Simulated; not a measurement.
ZrO2:

```
CELL_PARAMETERS angstrom
4.86771 0.00000 0.00000
0.00000 4.86771 0.00000
0.00000 0.00000 3.25880
ATOMIC_POSITIONS crystal
Zr 0.50000 0.50000 0.50000
Zr 0.00000 0.00000 0.00000
O 0.30560 0.69440 0.00000
O 0.80560 0.80560 0.50000
O 0.19440 0.19440 0.50000
O 0.69440 0.30560 0.00000
```

Measurements of this composition are mostly on another form, of space group No. 14.

Base run:

- Program: an electronic-structure code
- Functional: PBEsol
- Potentials or basis: built-in PAW
- Cutoff: 420 eV
- Density cutoff: 1680 eV
- k mesh: 5 × 5 × 6
- Occupations: fermi-dirac, width 0.05 eV
- Spin: no spin polarisation
- Hubbard terms: Zr d U = 4 eV

Its results: band gap on the k mesh 4.16 eV, direct; pressure 1.5 GPa; largest force 0.086 eV/Å.

Task: After a change of settings the same cell gave: band gap on the k mesh 3.85 eV, direct; pressure -0.8 GPa; largest force 0.076 eV/Å. Which change was it?
A. hubbard terms from Zr d U = 4 eV to none; hubbard projectors from ortho-atomic (the default) to none
B. k mesh from 5 × 5 × 6 to 6 × 6 × 8; hubbard terms from Zr d U = 4 eV to none; hubbard projectors from ortho-atomic (the default) to none
C. hubbard terms from Zr d U = 4 eV to Zr d U = 5 eV
D. hubbard terms from Zr d U = 4 eV to Zr d U = 2 eV

Result: D.

Caveats: odd divisions of the mesh miss points on the zone boundary, where band edges often lie, so the gap on the mesh can be too wide; the PAW data sets come from PBE, with cores solved anew for the run's functional, which leaves a small shift of forces and pressure.

Not every run made on this cell is shown here.

Timing: 8 timed runs behind this (inputs of 6 atoms) took 4.1 to 10 s of wall time each (median 5.5 s), on 1 to 2 threads of Arm Neoverse V2 or Intel Xeon at 2.3 GHz. Among them: PBEsol band structure, 10 s on one thread. Launch command of the longest: `dft run input.yaml --threads 1 --pin off --max-ram 3584MiB --backend cpu --events-out ev --progress --plain --runs-dir out`. The hosts were shared with other jobs. The program was a development build.
